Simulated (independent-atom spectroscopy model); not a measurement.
# Ion backscattering of KLuW₂O₈

Material: KLuW₂O₈, density 7.266 g/cm³ (from a DFT-relaxed cell). Simulated ion backscattering from a thin film (Rutherford cross sections with L'Ecuyer screening, mean atomic weights, no energy loss or resonances); ideal resolution, and atoms about as light as the ion give no peak.

Input settings:

```yaml
task: "rbs"
elements: ["K", "Lu", "W", "O"]
counts: [1, 1, 2, 8]
density: 7.266   # g/cm^3
ion: "Li"
ion_energy: 3.0   # MeV
scattering_angle: 170   # deg
```

Conditions: 3 MeV ⁷Li ions, scattering angle 170°.

```csv
energy (keV),assignment,relative intensity,kinematic factor,cross section (b/sr)
463,O,3.1,0.1544,0.0552
1460,K,3.1,0.4867,0.444
2558,Lu,46.1,0.8528,6.51
2578,W,100.0,0.8594,7.07
```

Q: How do the shares of the listed intensity compare with the atomic fractions?

A: W: 65.7 % of the intensity, 16.7 % of the atoms; Lu: 30.2 % of the intensity, 8.3 % of the atoms; K: 2.1 % of the intensity, 8.3 % of the atoms; O: 2.0 % of the intensity, 66.7 % of the atoms. The Rutherford cross section grows roughly as Z².
